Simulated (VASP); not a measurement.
Set up this calculation in VASP 6.6.1, as the native input.

```
Task                   : single point
Functional             : PBEsol
Potentials or basis    : VASP PAW PBE potentials, release 64 (Cu, C)
Cutoff                 : 450 eV
k mesh                 : 3 × 4 × 4
Occupations            : gaussian, width 0.03 eV
Spin                   : collinear spin, ferromagnetic start
Starting moments       : [3.0, 0.0, 0.0, 0.0, 0.0, 0.0, 0.0, 0.0, 0.0, 0.0, 0.0, 0.0, 0.0, 0.0, 0.0, 0.0, 0.0, 0.0, 0.0, 0.0, 0.0, 0.0, 0.0, 0.0] μB
Hubbard terms          : Cu d U = 5 eV
Dq                     : 0
Further INCAR settings : LREAL = Auto; ALGO = Normal; EDIFF = 1e-05; ISYM = 0
```

The structure of CuC23 (a cell with a defect) lies in POSCAR:

```
CuC23                                   
1.0
    0.0000000000      5.3503200000      5.3503200000
    3.5668800000      0.0000000000      3.5668800000
    3.5668800000      3.5668800000      0.0000000000
  Cu              C             
     1    23
Direct
     0.9891749490426134    0.0052091512536081    0.0054988447280119
     0.0029833938042725    0.0004793177971766    0.4986144325602015
     0.0030015768242495    0.4974039034356876    0.0018205757770853
     0.0038018294796008    0.4973758251577220    0.4983619859358297
     0.3325028267884217    0.0024397373003014    0.0035789567684408
     0.3382852002068796    0.9989541686812496    0.4946311073001776
     0.3382167926508654    0.4937469691118515    0.0000188991123135
     0.3334055189565009    0.5004304555073145    0.5015859143022854
     0.6669475065027305    0.9985590306757702    0.9998292278683700
     0.6612632097800928    0.0016231510021443    0.5076013228733718
     0.6612797851069758    0.5062738450434873    0.0029584116472518
     0.6679956482958720    0.4993898586836265    0.5006521836551162
     0.0947462908123754    0.1373276683037249    0.1385759037547215
     0.0984962101536573    0.1353810731281372    0.5820148048432495
     0.0983352020918146    0.5815419593676894    0.1363484174090810
     0.0856986152007730    0.6239943290718488    0.6253218106889851
     0.4247719511482543    0.1186351899916196    0.1196288881515760
     0.4126602323489508    0.1254810149101218    0.6324452504321406
     0.4126845905428448    0.6313086280815602    0.1266770749158437
     0.4183487154567493    0.6238590820616761    0.6249845809179163
     0.7058362312015017    0.1481026222974404    0.1494633762535585
     0.7517038405515087    0.1257886959868203    0.6249047526141768
     0.7517233941898036    0.6235922682750099    0.1271054689868618
     0.7501194888627183    0.6245020548744306    0.6257768085034408
```

One way to write it, as run:

INCAR

```
PREC = Accurate
ENCUT = 450
EDIFF = 1E-5
ISMEAR = 0
SIGMA = 0.03
LREAL = Auto
LASPH = True
NELM = 120
ALGO = Normal
ISIF = 2
LWAVE = False
LCHARG = False
ISPIN = 2
MAGMOM = 3 0 0 0 0 0 0 0 0 0 0 0 0 0 0 0 0 0 0 0 0 0 0 0
LORBIT = 11
LMAXMIX = 4
LDAU = True
LDAUTYPE = 2
LDAUL = 2 -1
LDAUU = 5 0
LDAUJ = 0 0
LDAUPRINT = 1
GGA = PS
ISYM = 0
KPAR = 4
```

KPOINTS

```
regular mesh
0
Gamma
  3 4 4
```

Potentials or basis: VASP PAW PBE potentials, release 64 (Cu, C).

Command:

```sh
$ cat potpaw_PBE.64/Cu/POTCAR potpaw_PBE.64/C/POTCAR > POTCAR
$ mpirun -np 4 vasp_std > vasp.out
```

It gave:

The largest force is 1.263 eV/Å. The band gap on the k mesh is none (metal or under the smearing width). The net moment is 0.00 μB per cell and the valence electrons inside the program's atomic spheres are Cu 11.14; C 2.60, 2.58, 2.63, 2.59, 2.61, 2.65, 2.56, 2.57, 2.68, 2.55.

Caveat: the k mesh is coarse (spacing up to 0.38 Å⁻¹), so the values aren't converged; the PAW data sets were made with another functional, which shifts forces and pressure a little; the U is typed as a test and isn't derived for this compound.

Wall time 5.7 min on 4 MPI ranks on Intel(R) Xeon(R) Platinum 8488C (Sapphire Rapids), with other jobs on the host, peak memory 0.45 GiB a rank.
